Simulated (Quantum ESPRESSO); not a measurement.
# BaZn2As2 (I4/mmm) in Quantum ESPRESSO: equation of state

Aim: energy against volume of BaZn2As2 in PBEsol, for its equilibrium volume and stiffness.

All numbers are computed with Quantum ESPRESSO 7.5; they aren't measurements. Logs are shortened: lines on timing, memory, paths and dates and some standing lists are left out, and cuts for length are marked.

## 1. Starting point

It takes space group I4/mmm (No. 139, tetragonal). Conventional cell: a = 4.108 Å, b = 4.108 Å, c = 13.622 Å, α = 90.00°, β = 90.00°, γ = 90.00°. Ba (site symmetry 4/mmm) has 8 As at 3.46 Å and 8 Zn at 3.98 Å as nearest neighbours. As (site symmetry 4mm) has 4 Zn at 2.55 Å as nearest neighbours. Zn (site symmetry -4m2) has 4 As at 2.55 Å and 4 Zn at 2.90 Å as nearest neighbours.

The cell is a database's computed one.

## 2. Single point, PBEsol, 21.60 Å³/atom

pw.in reads:

```
&CONTROL
  calculation = 'scf'
  prefix = 'pwscf'
  outdir = './tmp'
  pseudo_dir = './pseudo'
  tstress = .true.
  disk_io = 'nowf'
/
&SYSTEM
  ibrav = 0
  nat = 5
  ntyp = 3
  ecutwfc = 56
  ecutrho = 448
  nbnd = 40
  occupations = 'smearing'
  smearing = 'fd'
  degauss = 0.00367493
/
&ELECTRONS
  conv_thr = 1d-09
  electron_maxstep = 120
  mixing_beta = 0.5
/
ATOMIC_SPECIES
Ba   137.3270 ba_pbesol_v1.uspp.F.UPF
As    74.9216 as_pbesol_v1.uspp.F.UPF
Zn    65.3800 zn_pbesol_v1.uspp.F.UPF
CELL_PARAMETERS angstrom
  -2.0118600993    2.0118600993    6.6719348705
   2.0118600993   -2.0118600993    6.6719348705
   2.0118600993    2.0118600993   -6.6719348705
ATOMIC_POSITIONS crystal
Ba     0.0000000000    0.0000000000    0.0000000000
As     0.3613891200    0.3613891200    0.0000000000
As     0.6386108800    0.6386108800    0.0000000000
Zn     0.2500000000    0.7500000000    0.5000000000
Zn     0.7500000000    0.2500000000    0.5000000000
K_POINTS automatic
9 9 9 0 0 0
```

Potentials or basis: GBRV 1.5 PBEsol.

Run with:

```bash
> OMP_NUM_THREADS=1 mpirun -n 2 pw.x -nk 2 -in pw.in > pw.out
```

pw.out:

```text
This program is part of the open-source Quantum ESPRESSO suite
     for quantum simulation of materials; please cite
         "P. Giannozzi et al., J. Phys.:Condens. Matter 21 395502 (2009);
         "P. Giannozzi et al., J. Phys.:Condens. Matter 29 465901 (2017);
         "P. Giannozzi et al., J. Chem. Phys. 152 154105 (2020);
     in publications or presentations arising from this work. More details at

     Message from routine setup:
     using ibrav=0 with symmetry is DISCOURAGED, use correct ibrav instead

     K-points division:     npool     =       2
     Subspace diagonalization in iterative solution of the eigenvalue problem:
     a serial algorithm will be used

     G-vector sticks info
     --------------------
     sticks:   dense  smooth     PW     G-vecs:    dense   smooth      PW
     Sum        4825    2409    731               116757    41313    6889

     Using Slab Decomposition

     bravais-lattice index     =            0
     lattice parameter (alat)  =      13.7067  a.u.
     unit-cell volume          =     728.9604 (a.u.)^3
     number of atoms/cell      =            5
     number of atomic types    =            3
     number of electrons       =        60.00
     number of Kohn-Sham states=           40
     kinetic-energy cutoff     =      56.0000  Ry
     charge density cutoff     =     448.0000  Ry
     scf convergence threshold =      1.0E-09
     mixing beta               =       0.5000
     number of iterations used =            8  plain     mixing
     Exchange-correlation= SLA  PW   PSX  PSC
                           (   1   4  10   8   0   0   0)

     celldm(1)=  13.706687  celldm(2)=   0.000000  celldm(3)=   0.000000
     celldm(4)=   0.000000  celldm(5)=   0.000000  celldm(6)=   0.000000

     crystal axes: (cart. coord. in units of alat)
               a(1) = (  -0.277373   0.277373   0.919852 )
               a(2) = (   0.277373  -0.277373   0.919852 )
               a(3) = (   0.277373   0.277373  -0.919852 )

     reciprocal axes: (cart. coord. in units 2 pi/alat)
               b(1) = (  0.000000  1.802627  0.543565 )
               b(2) = (  1.802627  0.000000  0.543565 )
               b(3) = (  1.802627  1.802627  0.000000 )

     PseudoPot. # 1 for Ba read from file:
     ba_pbesol_v1.uspp.F.UPF
     Pseudo is Ultrasoft + core correction, Zval = 10.0
     Generated by new atomic code, or converted to UPF format
     Using radial grid of  907 points,  7 beta functions with:
                l(1) =   0
                l(2) =   0
                l(3) =   1
                l(4) =   1
                l(5) =   2
                l(6) =   2
                l(7) =   3
     Q(r) pseudized with  6 coefficients,  rinner =    1.700   1.700   1.700
                                                       1.700   1.700   1.700
                                                       1.700

     PseudoPot. # 2 for As read from file:
     as_pbesol_v1.uspp.F.UPF
     Pseudo is Ultrasoft + core correction, Zval =  5.0
     Generated by new atomic code, or converted to UPF format
     Using radial grid of  875 points,  6 beta functions with:
                l(1) =   0
                l(2) =   0
                l(3) =   1
                l(4) =   1
                l(5) =   2
                l(6) =   2
     Q(r) pseudized with  8 coefficients,  rinner =    1.300   1.300   1.300
                                                       1.300   1.300

     PseudoPot. # 3 for Zn read from file:
     zn_pbesol_v1.uspp.F.UPF
     Pseudo is Ultrasoft, Zval = 20.0
     Generated by new atomic code, or converted to UPF format
     Using radial grid of  943 points,  6 beta functions with:
                l(1) =   0
                l(2) =   0
                l(3) =   1
                l(4) =   1
                l(5) =   2
                l(6) =   2
     Q(r) pseudized with  8 coefficients,  rinner =    1.100   1.100   1.100
                                                       1.100   1.100

     atomic species   valence    mass     pseudopotential
     Ba               10.00   137.32700     Ba( 1.00)
     As                5.00    74.92160     As( 1.00)
     Zn               20.00    65.38000     Zn( 1.00)

     16 Sym. Ops., with inversion, found

   Cartesian axes

     site n.     atom                  positions (alat units)
         1        Ba     tau(   1) = (   0.0000000   0.0000000   0.0000000  )
         2        As     tau(   2) = (   0.0000000  -0.0000000   0.6648493  )
         3        As     tau(   3) = (  -0.0000000   0.0000000   1.1748555  )
         4        Zn     tau(   4) = (   0.2773730   0.0000000   0.4599262  )
         5        Zn     tau(   5) = (   0.0000000   0.2773730   0.4599262  )

     number of k points=    75  Fermi-Dirac smearing, width (Ry)=  0.0037
                       cart. coord. in units 2pi/alat
        k(    1) = (   0.0000000   0.0000000   0.0000000), wk =   0.0027435
        k(    2) = (   0.2002919   0.2002919   0.0000000), wk =   0.0109739
        k(    3) = (   0.4005838   0.4005838   0.0000000), wk =   0.0109739
        k(    4) = (   0.6008757   0.6008757   0.0000000), wk =   0.0109739
        k(    5) = (   0.8011676   0.8011676   0.0000000), wk =   0.0109739
        k(    6) = (   0.2002919   0.0000000   0.0603962), wk =   0.0219479
[... 67 lines left out ...]
        k(   74) = (  -0.0000000  -0.0000000   0.4831693), wk =   0.0054870
        k(   75) = (   0.0000000   1.6023351   0.0000000), wk =   0.0109739

     Dense  grid:   116757 G-vectors     FFT dimensions: (  96,  96,  96)

     Smooth grid:    41313 G-vectors     FFT dimensions: (  72,  72,  72)

     Initial potential from superposition of free atoms

     starting charge      59.9855, renormalised to      60.0000

     negative rho (up, down):  9.623E-02 0.000E+00
     Starting wfcs are   47 randomized atomic wfcs

     Self-consistent Calculation

     iteration #  1     ecut=    56.00 Ry     beta= 0.50
     Davidson diagonalization with overlap
     ethr =  1.00E-02,  avg # of iterations =  4.6

     Threshold (ethr) on eigenvalues was too large:
     Diagonalizing with lowered threshold

     Davidson diagonalization with overlap
     ethr =  7.00E-04,  avg # of iterations =  1.9

     negative rho (up, down):  9.149E-02 0.000E+00
[... 28 lines left out ...]
     total energy              =   -1072.85875338 Ry
     estimated scf accuracy    <       0.00163067 Ry

     iteration #  5     ecut=    56.00 Ry     beta= 0.50
     Davidson diagonalization with overlap
     c_bands:  1 eigenvalues not converged
     ethr =  2.72E-06,  avg # of iterations =  3.1

     negative rho (up, down):  8.719E-02 0.000E+00

     total energy              =   -1072.85892138 Ry
     estimated scf accuracy    <       0.00015580 Ry
[... 37 lines left out ...]
     iteration # 10     ecut=    56.00 Ry     beta= 0.50
     Davidson diagonalization with overlap
     ethr =  9.14E-12,  avg # of iterations =  3.9

     negative rho (up, down):  8.712E-02 0.000E+00

     End of self-consistent calculation

          k = 0.0000 0.0000 0.0000 (  5215 PWs)   bands (ev):

  -115.7737-115.7728 -70.1022 -70.1022 -70.0945 -70.0945 -70.0877 -70.0864
   -17.7935  -3.3528  -2.7550  -2.7550  -2.1229  -0.2432   2.4612   2.5018
     2.5993   2.5993   2.8414   3.0203   3.0203   3.1023   3.2038   3.4427
     5.1181   7.6895   7.6895  10.2871  10.2871  10.5129  10.5302  11.1181
    11.9288  12.5021  13.0535  14.3868  14.3868  15.2506  15.9310  17.6046
[... 331 lines left out ...]
  -115.7735-115.7729 -70.1025 -70.0987 -70.0979 -70.0942 -70.0874 -70.0866
   -17.7486  -3.2350  -3.1742  -3.0151  -1.1993  -0.4655   2.4409   2.6898
     2.7233   2.7619   2.7822   2.9806   3.0253   3.0935   3.1523   3.1892
     5.8799   6.2114   6.5459   8.3069   8.5605   9.1741  11.9801  12.2577
    13.5172  13.6944  14.2666  14.9715  15.1113  15.2746  15.9287  16.3177

          k =-0.0000 0.8012-0.1208 (  5165 PWs)   bands (ev):

  -115.7733-115.7731 -70.0990 -70.0990 -70.0977 -70.0976 -70.0871 -70.0869
   -17.7398  -3.6875  -3.0524  -2.6708  -0.8955  -0.7089   2.6950   2.8053
     2.8131   2.8225   2.8333   2.8442   2.9646   2.9677   2.9976   3.1389
     4.9969   5.1481   7.9195   9.0991   9.1530   9.4150  11.4238  12.1313
    13.0211  13.4871  14.2747  14.3585  14.9686  15.5861  15.6581  16.0473
[... 43 lines left out ...]
  -115.7733-115.7731 -70.1027 -70.1008 -70.0959 -70.0940 -70.0872 -70.0868
   -17.7128  -3.3341  -3.2152  -3.0154  -0.8323  -0.4830   2.4236   2.6895
     2.7683   2.8205   2.8978   2.9978   3.0049   3.0324   3.1061   3.2155
     5.6948   5.7943   6.3619   7.3366   7.5828   8.2024  12.2234  12.9058
    13.6083  14.1827  14.7366  15.1244  15.5925  15.6099  15.7848  16.7409

          k =-0.0000 0.4006-0.0000 (  5141 PWs)   bands (ev):

  -115.7736-115.7729 -70.1013 -70.1013 -70.0954 -70.0953 -70.0875 -70.0865
   -17.7708  -3.2472  -3.2304  -2.7195  -1.6054  -0.3888   2.5198   2.6025
     2.6434   2.6676   2.7560   2.9659   3.0636   3.1376   3.2113   3.2745
     5.3819   6.1745   8.1697   8.2295   9.9097   9.9741  11.5734  12.0300
    13.2124  13.7642  13.8284  14.7066  14.9446  14.9648  15.1657  15.8204
[... 75 lines left out ...]
  -115.7735-115.7729 -70.1021 -70.1001 -70.0965 -70.0946 -70.0875 -70.0865
   -17.7644  -3.3266  -3.1836  -2.8244  -1.2937  -0.5299   2.4771   2.6485
     2.6801   2.6902   2.7344   2.9924   3.0518   3.1265   3.1424   3.2325
     5.9115   6.1165   7.4984   8.4182   8.9433   9.7548  11.3858  12.3997
    12.5881  13.0764  14.0198  14.5557  15.3233  15.5950  16.2618  16.3731

          k =-0.0000 1.0015-0.0604 (  5154 PWs)   bands (ev):

  -115.7733-115.7731 -70.0990 -70.0990 -70.0977 -70.0976 -70.0871 -70.0869
   -17.7397  -3.6784  -3.0736  -2.6707  -1.0339  -0.5287   2.6967   2.8031
     2.8177   2.8232   2.8419   2.8915   2.9552   2.9693   3.0000   3.1319
     4.6409   5.3379   8.3155   8.8862   9.0901   9.7863  10.9306  12.0052
    12.4190  13.2540  13.6270  15.0852  15.1798  15.8651  16.3988  16.5424
[... 67 lines left out ...]
  -115.7736-115.7728 -70.1023 -70.1012 -70.0954 -70.0944 -70.0876 -70.0864
   -17.7806  -3.4615  -2.9239  -2.8306  -1.3478  -0.6808   2.4695   2.5877
     2.6280   2.6330   2.6808   3.0228   3.0456   3.0822   3.1715   3.3499
     6.3246   7.1698   7.1819   8.2129   9.2783  10.0282  11.0044  11.8681
    12.8325  13.2712  13.4144  14.4358  15.2793  15.4137  15.6985  15.7203

          k =-0.0000 1.2018-0.0000 (  5145 PWs)   bands (ev):

  -115.7734-115.7730 -70.1003 -70.1003 -70.0964 -70.0964 -70.0873 -70.0867
   -17.7520  -3.4981  -3.2040  -2.6901  -1.1929  -0.4692   2.5953   2.6897
     2.7399   2.7541   2.7930   2.8965   3.0193   3.0640   3.1201   3.2398
     4.8615   5.7263   8.5546   8.5586   9.1408  10.0439  10.7992  11.8008
    12.1955  13.1561  13.7370  13.9796  16.1028  16.1685  16.9998  17.0696
[... 19 lines left out ...]
  -115.7736-115.7728 -70.1020 -70.1020 -70.0947 -70.0947 -70.0876 -70.0864
   -17.7869  -3.5144  -2.8939  -2.7448  -1.3484  -0.7742   2.4754   2.5705
     2.6050   2.6064   2.6552   3.0062   3.0431   3.0911   3.1869   3.3964
     6.4474   7.0360   8.0029   8.0079   9.6671   9.9601  10.4554  11.6139
    12.6106  13.4822  14.1438  14.2102  14.2604  15.1549  16.1021  16.2255

     the Fermi energy is    10.3359 ev

!    total energy              =   -1072.85895168 Ry
     estimated scf accuracy    <          2.0E-10 Ry
     smearing contrib. (-TS)   =      -0.00019430 Ry
     internal energy E=F+TS    =   -1072.85875738 Ry

     The total energy is F=E-TS. E is the sum of the following terms:
     one-electron contribution =   -1069.32279525 Ry
     hartree contribution      =     555.35151434 Ry
     xc contribution           =    -173.93501474 Ry
     ewald contribution        =    -384.95246173 Ry

     convergence has been achieved in  10 iterations

     Computing stress (Cartesian axis) and pressure

     negative rho (up, down):  8.712E-02 0.000E+00
          total   stress  (Ry/bohr**3)                   (kbar)     P=       29.09
   0.00021010   0.00000000   0.00000000           30.91        0.00        0.00
  -0.00000000   0.00021010   0.00000000           -0.00       30.91        0.00
  -0.00000000  -0.00000000   0.00017311           -0.00       -0.00       25.47

=------------------------------------------------------------------------------=
   JOB DONE.
=------------------------------------------------------------------------------=
```

Run time: 7 min. Hardware: 2 MPI ranks of Arm Neoverse V2, shared host; peak memory 1.2 GiB.

What came out:

| Quantity | Value |
| --- | --- |
| Free energy | -14596.9897 eV |
| Pressure | 2.9 GPa |
| Band gap on the k mesh | none (metal or under the smearing width) |

## 3. Single point, PBEsol, 22.06 Å³/atom

Changes to pw.in since step 2:

```diff
@@ -29,5 +29,5 @@
 CELL_PARAMETERS angstrom
-  -2.0118600993    2.0118600993    6.6719348705
-   2.0118600993   -2.0118600993    6.6719348705
-   2.0118600993    2.0118600993   -6.6719348705
+  -2.0260285950    2.0260285950    6.7189218754
+   2.0260285950   -2.0260285950    6.7189218754
+   2.0260285950    2.0260285950   -6.7189218754
 ATOMIC_POSITIONS crystal
```

Potentials or basis: GBRV 1.5 PBEsol.

Run with:

```bash
> OMP_NUM_THREADS=1 mpirun -n 2 pw.x -nk 2 -in pw.in > pw.out
```

Run time: 7.1 min. Hardware: 2 MPI ranks of Arm Neoverse V2, shared host; peak memory 1.2 GiB.

The run converged. Its results:

* Free energy: -14597.0212 eV
* Pressure: 1.4 GPa
* Band gap on the k mesh: none (metal or under the smearing width)

(Continued in part 2 of 2.)
